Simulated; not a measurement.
**SrO: the effect of functional**

Crystal: SrO.

```
Sr O
1.0
     3.52944    0.00000    0.00000
    -1.76472    3.05658    0.00000
     0.00000    0.00000    6.17558
Sr O
2 2
Direct
  0.66667 0.33333 0.75000
  0.33333 0.66667 0.25000
  0.00000 0.00000 0.50000
  0.00000 0.00000 0.00000
```

Measurements of this composition are mostly on another form, of space group No. 225.

The cell isn't the ideal one: volume scaled by 0.98.

Alike in all runs:

- Program: an electronic-structure code
- Task: single point
- Potentials or basis: all-electron LAPW, scalar-relativistic
- Cutoff: 201 eV (chosen from the basis error)
- Basis error allowed: 0.002 eV/atom
- k mesh: 9 × 9 × 5
- Occupations: fermi-dirac, width 0.05 eV
- Spin: no spin polarisation

| functional | gap on the mesh (eV) | pressure (GPa) |
| --- | --- | --- |
| LDA | 2.97 | -4.0 |
| PBEsol | 3.03 | -0.7 |
| r2SCAN | ? | ? |

Problem. What does the run with functional r2SCAN give?

Solution. gap on the mesh 3.57 eV; pressure 1.4 GPa.

Caveats: an odd mesh through Γ misses points on the zone boundary, where band edges often lie.

Wall time of the runs with 4 atoms in the input: LDA single point, 13 s; PBEsol single point, 14 s; r2SCAN single point, 16 s. They ran on 2 threads of Intel Xeon at 2.7 GHz. The times give a sense of scale, and aren't a controlled comparison. The hosts were shared, and the program was a development build.
